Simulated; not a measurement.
The system is CuNiAu.

```
CELL_PARAMETERS angstrom
2.74582 0.00000 0.00000
-1.37291 2.37795 0.00000
0.00000 0.00000 6.34098
ATOMIC_POSITIONS crystal
Au 0.33333 0.66667 0.99786
Cu 0.00000 0.00000 0.35092
Ni 0.66667 0.33333 0.65122
```

The cell comes from a database or a generator and needn't be the stable form of this composition.

Base run:

* Program: an electronic-structure code
* Functional: PBE
* Potentials or basis: built-in PAW
* Cutoff: 420 eV
* Density cutoff: 1680 eV
* k mesh: 11 × 11 × 4
* Occupations: fermi-dirac, width 0.05 eV
* Spin: collinear spin, ferromagnetic start
* Starting moments: [0.0, 0.6, 1.0] μB

Its results: band gap on the k mesh none (metal or under the smearing width); pressure 1.1 GPa; net moment 0.00 μB per cell; largest force 0.033 eV/Å.

Question: The run is repeated on the same cell with these changes: functional from PBE to PBEsol. What comes out?

Answer: Band gap on the k mesh none (metal or under the smearing width); pressure -7.2 GPa; net moment 0.00 μB per cell; largest force 0.041 eV/Å.

PBEsol binds more tightly than PBE, so the same cell stands under less pressure.

Caveats: the PAW data sets come from PBE, with cores solved anew for the run's functional, which leaves a small shift of forces and pressure (some runs).

Not every run made on this cell is shown here.

Wall time of the runs with 3 atoms in the input: PBE single point, 31 s; PBEsol band structure, 80 s. They ran on 2 threads of Intel Xeon at 2.5 GHz (Skylake/Cascade Lake). Launch command of the longer: `dft run input.yaml --threads 2 --pin off --max-ram 5632MiB --backend cpu --events-out ev --progress --plain --runs-dir out`. Each time covers all that its run computed. The hosts were shared, and the program was a development build.
